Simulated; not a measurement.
Al2Ru: strain energy, fitted

Al2Ru, I4/mmm, a = 3.150 Å, c = 8.474 Å. The structure is a Materials Project entry; whether it is the stable form wasn't checked. The program: PBE, PAW, 420 eV, Γ-centred 12×12×4 mesh on 6 atoms, Gaussian smearing 0.10 eV; no spin polarisation. Series: shear of c along a, cell held, atoms relaxed; x is the strain in per cent (engineering shear). y is the free energy over the unstrained cell, V0 = 14.012 Å³/atom. Symmetry makes y even in x.

| x (%) | y (meV/atom) |
| --- | --- |
| 0.0 | 0.00 |
| 1.0 | 0.71 |
| 2.0 | 2.85 |
| 3.0 | 6.41 |
| 4.0 | ? |
| 6.0 | 25.53 |

**Question.** Fit y = c2 x² + c4 x⁴ to the other rows, turn c2 into a modulus, and predict the missing energy.

**Answer.** Least squares on the rows shown. y = 0.71312 x² − 0.00010978 x⁴. In eV per unit strain² c2 is 7.131; this is the shear stiffness (E = ½ C V0 γ²): 2 × 7.131 × 160.2 / (14.012) = 163 GPa. At x = 4.0 the fit asked for gives 11.38 meV/atom. The run gave 11.38 meV/atom, the same to the digits shown.

Wall times with 6 atoms in the input, where recorded: PBE single point, 4.2 s on one thread of Intel Xeon 6975P-C (Granite Rapids); PBE relaxation (5 runs), 43 to 59 s each on one thread (processor not recorded). This isn't a like-for-like benchmark. Some hosts were shared with other jobs. The program was a development build.
